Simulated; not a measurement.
# TePd (P6_3/mmc): settings compared

One crystal, TePd, is run at these levels: PBEsol, PBEsol+U; tasks: band structure, projected density of states.

Everything below comes from runs of the program. Logs are shortened: lines on timing, memory, paths and dates and some standing lists are left out, and cuts for length are marked.

**1. Starting point**

Symmetry: P6_3/mmc, No. 194, hexagonal system. The conventional cell has a = 4.152 Å, b = 4.152 Å, c = 5.672 Å, α = 90.00°, β = 90.00°, γ = 120.00°. Te (site symmetry -6m2) has 6 Pd at 2.79 Å as nearest neighbours. Pd (site symmetry -3m) is surrounded by 6 Te at 2.79 Å and 2 Pd at 2.84 Å.

**2. Band structure, PBEsol, 20.32 Å³/atom**

Contents of input.yaml:

```yaml
crystal:
  lattice:
    - [4.1521, 0.0, 0.0]
    - [-2.07605, 3.5958240791, 0.0]
    - [0.0, 0.0, 5.445024]
  atoms:
    - { symbol: Te, position: [0.6666666667, 0.3333333333, 0.75] }
    - { symbol: Te, position: [0.3333333333, 0.6666666667, 0.25] }
    - { symbol: Pd, position: [0.0, 0.0, 0.5] }
    - { symbol: Pd, position: [0.0, 0.0, 0.0] }
hamiltonian:
  xc: pbesol
  pseudopotentials: { kind: paw }
kpoints:
  mp_grid: { grid: [6, 6, 4] }
  band_path:
    path:
      - [[0.0, 0.0, 0.0], [0.5, 0.0, 0.0], [0.3333333333, 0.3333333333, 0.0], [0.0, 0.0, 0.0], [0.0, 0.0, 0.5], [0.5, 0.0, 0.5], [0.3333333333, 0.3333333333, 0.5], [0.0, 0.0, 0.5]]
      - [[0.5, 0.0, 0.5], [0.5, 0.0, 0.0]]
      - [[0.3333333333, 0.3333333333, 0.0], [0.3333333333, 0.3333333333, 0.5]]
    npoints: 14
scf:
  occupations: { method: fermi_dirac, width: 0.05 }
  n_extra_bands: 10
output:
  forces: true
  stress: true
  eigenvalues: true
  fatbands: true
```

Potentials or basis: built-in PAW.

On the command line:

```console
dft run input.yaml --threads 2 --pin off --max-ram 5632MiB --backend cpu --events-out ev --progress --plain --runs-dir out
```

Log:

```text
Warning: RAYON_NUM_THREADS=2 ignored (pool sized by the plan → 2); use --threads N
scf.n_extra_bands = 10 over 34 filled bands (N_el = 68.0): the run solves 44 bands
Engine: dft, aarch64-unknown-linux-gnu
Pseudopotentials: kind: paw
Pseudopotential: Te, paw, valence charge 16, recommended cutoff 420 eV (normal), Te.paw
Pseudopotential: Pd, paw, valence charge 18, recommended cutoff 420 eV (normal), Pd.paw
Functional definition: PBEsol
  exchange = pbesol_x
  correlation = pbesol_c
Crystal: 4 atoms, lattice volume = 81.295 Å³
Basis set: ecut = 420 eV, 1573 PW (Γ), exchange–correlation on 60×60×80 points (8 copies of the dense FFT grid, shifted against one another)
Bands: 44, of which v1, the nominal top of the filled ones, is band 34 counted from 1 (33 counted from 0)
Symmetry: 24 space group operations
Space group: P63/mmc (ITA 194), of the structure as read, at distance tolerance 4.3e-5 Å
k-points: 21 of 144
Non-local potential: Te, projectors of the file, l = 0: 2, l = 1: 2, l = 2: 2, l = 3: 2
Non-local potential: Pd, projectors of the file, l = 0: 2, l = 1: 2, l = 2: 2, l = 3: 1
PAW form: soft (Blöchl's): semilocal exchange-correlation on the pseudo side does not see the compensation charge
PAW frozen core: Te, regenerated for the run's functional, and the local potential with it (the file was generated under x = pbe(κ = 0.804, μ = 0.2195149727645171), c = pbe(β = 0.06672455060314922))
PAW frozen core: Pd, regenerated for the run's functional, and the local potential with it (the file was generated under x = pbe(κ = 0.804, μ = 0.2195149727645171), c = pbe(β = 0.06672455060314922))
PAW one-centre angular grid: Te, 590 points (default); XC on 64 Gauss nodes
PAW one-centre angular grid: Pd, 590 points (default); XC on 64 Gauss nodes
Initial density: superposition of atomic densities (neutral atoms: chi_scale 0, normalization atom), corrected by the library's trained network
Initial wavefunctions: pseudopotential atomic-orbital guess
Functional: x = pbesol(κ = 0.804, μ = 0.12345679012345678), c = pbesol(β = 0.046)
SCF iter   1: F=—  HF=-27617.796083 eV  |F-HF|=—  |Δ(HF+E_count)|=         —  Δρ=9.98e-3  dr2=9.13e-2  ethr=1.77e-3  ⟨swp⟩=6.7  Hψ=3850  notcnv=0  defer=14
preconditioner: auto → LDOS  [metal: Δε(μ)=0.071 eV  Ē_g=10.303 eV  σ=0.050 eV  W_gap=0.32  n_scr=22 (ndim 8)  ℏωp=23.3 eV  f_vac=0.018  D(μ)=3.80/eV (n_scr^D=34)  β→1.0]
SCF iter   2: F=—  HF=-27617.782648 eV  |F-HF|=—  |Δ(HF+E_count)|=   1.34e-2  Δρ=4.87e-3  dr2=1.32e-2  ethr=1.34e-4  ⟨swp⟩=2.4  Hψ=1856  notcnv=0  defer=64
SCF iter   3: F=—  HF=-27617.777376 eV  |F-HF|=—  |Δ(HF+E_count)|=   5.27e-3  Δρ=1.83e-3  dr2=3.69e-3  ethr=1.95e-5  ⟨swp⟩=2.0  Hψ=1720  notcnv=0  defer=64
SCF iter   4: F=—  HF=-27617.776726 eV  |F-HF|=—  |Δ(HF+E_count)|=   6.50e-4  Δρ=4.67e-4  dr2=2.87e-4  ethr=5.43e-6  ⟨swp⟩=2.0  Hψ=971  notcnv=0  defer=64
SCF iter   5: F=—  HF=-27617.776669 eV  |F-HF|=—  |Δ(HF+E_count)|=   5.65e-5  Δρ=8.52e-5  dr2=1.05e-5  ethr=4.23e-7  ⟨swp⟩=1.9  Hψ=980  notcnv=0  defer=64
SCF iter   6: F=—  HF=-27617.776678 eV  |F-HF|=—  |Δ(HF+E_count)|=   8.44e-6  Δρ=1.21e-5  dr2=6.56e-8  ethr=1.47e-10  ⟨swp⟩=9.6  Hψ=5342  notcnv=0
SCF iter   7: F=-27617.776678 eV  HF=-27617.776678 eV  |F-HF|=4.01e-9  |Δ(HF+E_count)|=   1.95e-9  Δρ=3.09e-6  dr2=7.80e-9  ethr=9.65e-11  ⟨swp⟩=2.3  Hψ=3116  notcnv=0
SCF 1 converged in 7 iterations: F = -27617.776678 eV  dr2 = 7.80e-9
NSCF: frozen V_eff on 129 k-points
SCF converged after 7 iterations
Free energy (F): -27617.776678 eV
Harris-Foulkes:  -27617.776678 eV  (|F-HF|=4.01e-9)
Internal energy: -27617.747810 eV  (E = F + TS)
E sigma→0 (E₀):  -27617.762244 eV
Entropy (-TS):   -0.028867 eV (-7.217 meV/atom)
Fermi energy:    15.636680 eV
--- Per-component energies (eV) ---
  E_band       = -777.463880
  E_kinetic    = 1396.907615
  E_local      = -6379.683852  (includes V_loc(G=0)·N_el)
  E_nonlocal   = -175.540566
  E_hartree    = 3219.625398
  E_xc         = -585.418264
  E_vxc        = -635.159850  (∫ρ·V_xc dr)
  E_paw        = -16541.566452  (= ΣΔE_a)
  E_vpaw       = -1423.239667  (= ΣTr[D̂ρ^β])
  E_aug_tail   = 0.000012  (compensation charges beyond the density's cutoff)
  E_ewald      = -8553.426379
  E_core_change = 1.354679  (= ΣΔE_core)
  E_smearing   = -0.028867  (= −TS)
  E_closure    = -0.000000  (closes the sum)
  Σ components = -27617.776678   (vs F -27617.776678, Δ=0.00e0)
--- Forces (eV/Å), atoms counted from 1 ---
  atom   1  Te     0.00000000    -0.00000000     0.00000000
  atom   2  Te     0.00000000     0.00000000     0.00000000
  atom   3  Pd     0.00000000     0.00000000     0.00000000
  atom   4  Pd     0.00000000     0.00000000     0.00000000
  max |Σ_I F_I| component: 2.89e-19 eV/Å
--- Stress (GPa, compression-positive) ---
        3.228456       0.000000       0.000000
        0.000000       3.228456       0.000000
        0.000000       0.000000       5.979529
  P = ⅓ Tr σ = 4.1455 GPa (41.455 kbar)
--- Band table (eV; the first three rows and the last of 21) ---
  k-point 0: bands = ["-69.0496", "-69.0279", "-34.9270", "-34.8469", "-34.8469", "-34.8216", "-34.8216", "-34.6749", "-21.8728", "-21.8728", "-21.8654", "-21.8654", "-21.8646", "-21.8629", "-21.8629", "-21.8629", "-21.8572", "-21.8572", "1.8552", "4.6111", "8.9338", "9.8539", "9.8539", "10.7415", "11.6741", "11.6741", "12.3066", "12.3066", "13.5402", "13.5402", "14.4568", "14.4568", "15.6657", "16.3467", "17.4616", "17.4616", "17.7183", "19.1673", "20.7586", "20.7586", "23.7732", "23.7732", "24.1702", "24.5658"]
  k-point 1: bands = ["-69.0465", "-69.0311", "-34.8905", "-34.8432", "-34.8432", "-34.8253", "-34.8253", "-34.7123", "-21.8712", "-21.8712", "-21.8660", "-21.8660", "-21.8643", "-21.8631", "-21.8625", "-21.8625", "-21.8585", "-21.8585", "2.1245", "3.9536", "9.8626", "10.0936", "10.0936", "11.0688", "11.7259", "11.7259", "11.8641", "11.8641", "13.0109", "13.0109", "14.7281", "15.0359", "15.3951", "15.3951", "17.2619", "17.2619", "18.6406", "20.1567", "20.8823", "20.8823", "22.6585", "22.6585", "23.2448", "23.9173"]
  k-point 2: bands = ["-69.0388", "-69.0388", "-34.8343", "-34.8343", "-34.8343", "-34.8343", "-34.8018", "-34.8018", "-21.8680", "-21.8680", "-21.8680", "-21.8680", "-21.8637", "-21.8637", "-21.8610", "-21.8610", "-21.8610", "-21.8610", "2.8883", "2.8883", "10.7736", "10.7736", "10.7736", "10.7736", "11.2777", "11.2777", "12.3695", "12.3695", "12.3695", "12.3695", "13.7787", "13.7787", "16.5666", "16.5666", "16.5666", "16.5666", "20.2389", "20.2389", "21.4415", "21.4415", "21.4415", "21.4415", "22.3919", "22.3919"]
  k-point 20: bands = ["-69.0387", "-69.0387", "-34.8358", "-34.8358", "-34.8354", "-34.8354", "-34.8017", "-34.8017", "-21.8689", "-21.8689", "-21.8661", "-21.8661", "-21.8632", "-21.8632", "-21.8623", "-21.8623", "-21.8585", "-21.8585", "3.7562", "3.7562", "9.5685", "9.5685", "10.3777", "10.3777", "11.1725", "11.1725", "12.4029", "12.4029", "12.5187", "12.5187", "13.2377", "13.2377", "13.5963", "13.5963", "18.0184", "18.0184", "21.2867", "21.2867", "21.4465", "21.4465", "23.8542", "23.8542", "24.1023", "24.1023"]
```

Run time: 14 s. Hardware: 2 threads of Arm Neoverse V1, shared host; peak memory 0.47 GiB.

Results:

```
Free energy            : -27617.7767 eV
Pressure               : 4.1 GPa
Band gap on the k mesh : none (metal or under the smearing width)
```

Caveat: spin-orbit coupling is left out, which moves the levels of the heavy elements; the PAW data sets come from PBE, with cores solved anew for the run's functional, which leaves a small shift of forces and pressure.

**3. Band structure, PBEsol, 20.75 Å³/atom**

input.yaml, as its differences from that of step 2:

```diff
@@ -4,3 +4,3 @@
     - [-2.07605, 3.5958240791, 0.0]
-    - [0.0, 0.0, 5.445024]
+    - [0.0, 0.0, 5.558462]
   atoms:
@@ -28,2 +28,2 @@
   eigenvalues: true
-  fatbands: true
+  fatbands: false
```

Potentials or basis: built-in PAW.

On the command line:

```console
dft run input.yaml --threads 2 --pin off --max-ram 5632MiB --backend cpu --events-out ev --progress --plain --runs-dir out
```

Wall time 9.2 s (2 threads of Arm Neoverse V1, shared host); peak memory 0.47 GiB.

It converged, with:

* Free energy: -27617.8178 eV
* Pressure: 1.5 GPa
* Band gap on the k mesh: none (metal or under the smearing width)

Caveat: spin-orbit coupling is left out, which moves the levels of the heavy elements; the PAW data sets come from PBE, with cores solved anew for the run's functional, which leaves a small shift of forces and pressure.

**4. Projected density of states, PBEsol**

Contents of input.yaml:

```yaml
crystal:
  lattice:
    - [4.1521, 0.0, 0.0]
    - [-2.07605, 3.5958240791, 0.0]
    - [0.0, 0.0, 5.6719]
  atoms:
    - { symbol: Te, position: [0.6666666667, 0.3333333333, 0.75] }
    - { symbol: Te, position: [0.3333333333, 0.6666666667, 0.25] }
    - { symbol: Pd, position: [0.0, 0.0, 0.5] }
    - { symbol: Pd, position: [0.0, 0.0, 0.0] }
hamiltonian:
  xc: pbesol
  pseudopotentials: { kind: paw }
kpoints:
  mp_grid: { grid: [7, 7, 5] }
scf:
  occupations: { method: fermi_dirac, width: 0.05 }
  n_extra_bands: 10
output:
  forces: true
  stress: true
  eigenvalues: true
  dos: { projected: true, de: 0.05, nscf_kmesh: { grid: [11, 11, 8] } }
```

On the command line:

```console
dft run input.yaml --threads 2 --pin off --max-ram 5632MiB --backend cpu --events-out ev --progress --plain --runs-dir out
```

Run time: 10 s. Hardware: 2 threads of Arm Neoverse V1, shared host; peak memory 0.41 GiB.

It converged, with:

```yaml
Free_energy: -27617.8441 eV
Pressure: -0.7 GPa
Band_gap_on_the_k_mesh: none (metal or under the smearing width)
Density_of_states_at_the_Fermi_level: 1.49 states/eV per cell
```

Stress tensor (GPa, compression positive):
```
-0.41  0.00  0.00
 0.00 -0.41  0.00
 0.00  0.00 -1.27
```

Levels at points of the mesh, in eV from the Fermi level:
```csv
k point,band 31,band 32,band 33,band 34,band 35,band 36,band 37,band 38
"(0.00, 0.00, 0.00)",-1.14,-1.14,-0.31,0.45,1.75,1.75,2.25,3.25
```

States per cell in windows of 0.5 eV (zero at the Fermi level; states under -8 eV left out):
```tsv
from (eV)	total	Pd 4d	Te 5p	Te 5s	Pd 4s
-8.0	0.00	0.00	0.00	0.00	0.00
-7.5	0.00	0.00	0.00	0.00	0.00
-7.0	0.14	0.03	0.10	0.00	0.00
-6.5	1.28	0.28	0.94	0.01	0.01
-6.0	1.69	0.55	1.09	0.01	0.01
-5.5	2.10	1.13	0.93	0.01	0.00
-5.0	2.28	1.35	0.88	0.01	0.00
-4.5	2.94	1.95	0.92	0.03	0.00
-4.0	2.76	1.74	0.93	0.03	0.00
-3.5	2.65	2.47	0.15	0.01	0.00
-3.0	3.84	3.50	0.25	0.02	0.00
-2.5	2.97	2.59	0.28	0.04	0.00
-2.0	1.67	1.07	0.51	0.05	0.00
-1.5	1.41	0.75	0.56	0.06	0.00
-1.0	1.45	0.69	0.64	0.07	0.00
-0.5	0.77	0.27	0.43	0.03	0.00
0.0	1.18	0.36	0.72	0.04	0.00
0.5	1.20	0.34	0.77	0.02	0.00
1.0	1.19	0.30	0.80	0.01	0.00
1.5	0.47	0.12	0.33	0.00	0.00
2.0	0.00	0.00	0.00	0.00	0.00
2.5	0.08	0.00	0.00	0.00	0.00
3.0	0.40	0.01	0.03	0.00	0.00
3.5	1.09	0.03	0.08	0.00	0.00
4.0	1.57	0.03	0.09	0.00	0.00
4.5	0.71	0.01	0.04	0.00	0.00
5.0	0.87	0.01	0.03	0.00	0.00
5.5	1.09	0.01	0.03	0.00	0.00
6.0	1.25	0.01	0.03	0.00	0.00
6.5	1.55	0.01	0.03	0.00	0.00
7.0	1.37	0.01	0.03	0.00	0.00
7.5	1.17	0.01	0.02	0.00	0.00
```

Caveat: the PAW data sets come from PBE, with cores solved anew for the run's functional, which leaves a small shift of forces and pressure. The run has no spin-orbit coupling, so splittings on Te are missing.

**5. Projected density of states, PBEsol+U**

input.yaml, as its differences from that of step 4:

```diff
@@ -13,2 +13,3 @@
   pseudopotentials: { kind: paw }
+  hubbard: { sites: [{ species: Pd, l: d, u_eff: 1.0 }] }
 kpoints:
@@ -23 +24,5 @@
   dos: { projected: true, de: 0.05, nscf_kmesh: { grid: [11, 11, 8] } }
+  write_density: true
+  write_potential: true
+  elf: true
+  volumetric_format: npy
```

On the command line:

```console
dft run input.yaml --threads 2 --pin off --max-ram 5632MiB --backend cpu --events-out ev --progress --plain --runs-dir out
```

Run time: 12 s. Hardware: 2 threads of Arm Neoverse V1, shared host; peak memory 0.53 GiB.

The run converged. Its results:

```yaml
Free_energy: -27617.2677 eV
Pressure: -0.8 GPa
Band_gap_on_the_k_mesh: none (metal or under the smearing width)
Density_of_states_at_the_Fermi_level: 1.47 states/eV per cell
```

Stress tensor (GPa, compression positive):
```
-0.39  0.00  0.00
 0.00 -0.39  0.00
 0.00  0.00 -1.52
```

Levels at points of the mesh, in eV from the Fermi level:
```
           k point  band 31  band 32  band 33  band 34  band 35  band 36  band 37  band 38
(0.00, 0.00, 0.00)    -1.08    -1.08    -0.47     0.49     1.75     1.75     2.33     3.34
```

States per cell in windows of 1 eV (zero at the Fermi level; states under -8 eV left out):
```csv
from (eV),total,Pd 4d,Te 5p,Te 5s,Pd 4s
-8.0,0.00,0.00,0.00,0.00,0.00
-7.0,1.10,0.27,0.77,0.01,0.01
-6.0,4.09,1.89,2.11,0.03,0.02
-5.0,5.48,3.69,1.67,0.04,0.00
-4.0,6.70,5.44,1.12,0.05,0.00
-3.0,5.42,4.66,0.60,0.06,0.00
-2.0,2.84,1.56,1.09,0.11,0.00
-1.0,2.19,0.90,1.11,0.10,0.00
0.0,2.29,0.64,1.46,0.06,0.00
1.0,1.87,0.45,1.29,0.01,0.00
2.0,0.05,0.01,0.02,0.00,0.00
3.0,1.03,0.02,0.07,0.00,0.00
4.0,2.59,0.05,0.15,0.00,0.00
5.0,1.73,0.02,0.05,0.00,0.00
6.0,2.65,0.02,0.06,0.00,0.00
7.0,2.75,0.02,0.05,0.00,0.00
```

Eigenvalues of the final occupation matrices:
| site | spin | trace | eigenvalues |
| --- | --- | --- | --- |
| site 1 | 1 | 4.69 | 0.87 0.87 0.97 0.98 0.98 |
| site 2 | 1 | 4.69 | 0.87 0.87 0.97 0.98 0.98 |

Caveat: U without spin polarisation on a metal has little footing; the PAW data sets come from PBE, with cores solved anew for the run's functional, which leaves a small shift of forces and pressure; the U is typed as a test and isn't derived for this compound. The run has no spin-orbit coupling, so splittings on Te are missing.

**6. Projected density of states, PBEsol+U**

input.yaml, as its differences from that of step 5:

```diff
@@ -13,3 +13,3 @@
   pseudopotentials: { kind: paw }
-  hubbard: { sites: [{ species: Pd, l: d, u_eff: 1.0 }] }
+  hubbard: { sites: [{ species: Pd, l: d, u_eff: 2.0 }] }
 kpoints:
@@ -24,5 +24 @@
   dos: { projected: true, de: 0.05, nscf_kmesh: { grid: [11, 11, 8] } }
-  write_density: true
-  write_potential: true
-  elf: true
-  volumetric_format: npy
```

Potentials or basis: built-in PAW.

On the command line:

```console
dft run input.yaml --threads 2 --pin off --max-ram 5632MiB --backend cpu --events-out ev --progress --plain --runs-dir out
```

It took 12 s on 2 threads of Arm Neoverse V1, shared host; peak memory 0.5 GiB.

The run converged. Its results:

```
Free energy                          : -27616.7188 eV
Pressure                             : -0.8 GPa
Band gap on the k mesh               : none (metal or under the smearing width)
Density of states at the Fermi level : 1.44 states/eV per cell
```

Stress tensor (GPa, compression positive):
```
-0.33  0.00  0.00
 0.00 -0.33  0.00
 0.00  0.00 -1.74
```

Levels at points of the mesh, in eV from the Fermi level:
```
           k point  band 30  band 31  band 32  band 33  band 34  band 35  band 36  band 37  band 38  band 39
(0.00, 0.00, 0.00)    -2.67    -1.02    -1.02    -0.62     0.53     1.75     1.75     2.41     3.43     5.32
```

States per cell in windows of 1 eV (zero at the Fermi level; states under -8 eV left out):
```csv
from (eV),total,Pd 4d,Te 5p,Te 5s,Pd 4s
-8.0,0.00,0.00,0.00,0.00,0.00
-7.0,1.23,0.36,0.82,0.01,0.01
-6.0,4.40,2.30,2.02,0.02,0.01
-5.0,5.99,4.24,1.61,0.05,0.00
-4.0,7.19,6.04,0.99,0.05,0.00
-3.0,4.30,3.43,0.72,0.07,0.00
-2.0,2.65,1.31,1.14,0.11,0.00
-1.0,2.06,0.77,1.12,0.10,0.00
0.0,2.27,0.59,1.49,0.05,0.00
1.0,1.88,0.43,1.32,0.01,0.00
2.0,0.04,0.01,0.02,0.00,0.00
3.0,0.85,0.02,0.05,0.00,0.00
4.0,2.67,0.05,0.15,0.00,0.00
5.0,1.69,0.02,0.05,0.00,0.00
6.0,2.56,0.02,0.06,0.00,0.00
7.0,2.80,0.02,0.05,0.00,0.00
```

Eigenvalues of the final occupation matrices:
```
  site  spin  trace               eigenvalues
site 1     1   4.70  0.88 0.88 0.97 0.98 0.98
site 2     1   4.70  0.88 0.88 0.97 0.98 0.98
```

Caveat: U without spin polarisation on a metal has little footing; the PAW data sets come from PBE, with cores solved anew for the run's functional, which leaves a small shift of forces and pressure; the U is typed as a test and isn't derived for this compound. Spin-orbit coupling is left out, which matters for the levels of Te.

**7. Summary**

| level | U | hubbard projectors | double counting | gap on the mesh (eV) | pressure (GPa) |
| --- | --- | --- | --- | --- | --- |
| PBEsol | - | - | - | none | -0.7 |
| PBEsol+U | Pd d U = 1 eV | ortho-atomic (the default) | fll (the default) | none | -0.8 |
| PBEsol+U | Pd d U = 2 eV | ortho-atomic (the default) | fll (the default) | none | -0.8 |

Alike in all rows: task projected density of states; potentials or basis built-in PAW; no spin polarisation; cell as given; k mesh 7 × 7 × 5; cutoff (eV) 420; smearing fermi-dirac 0.05 eV.

Every run on the cell as given and a fine mesh finds a metal.

Caveats: the PAW data sets come from PBE, with cores solved anew for the run's functional, which leaves a small shift of forces and pressure; U without spin polarisation on a metal has little footing (some runs); the U is typed as a test and isn't derived for this compound (some runs).

Total energies depend on the potentials used, so only differences within one code and one set of settings carry meaning.
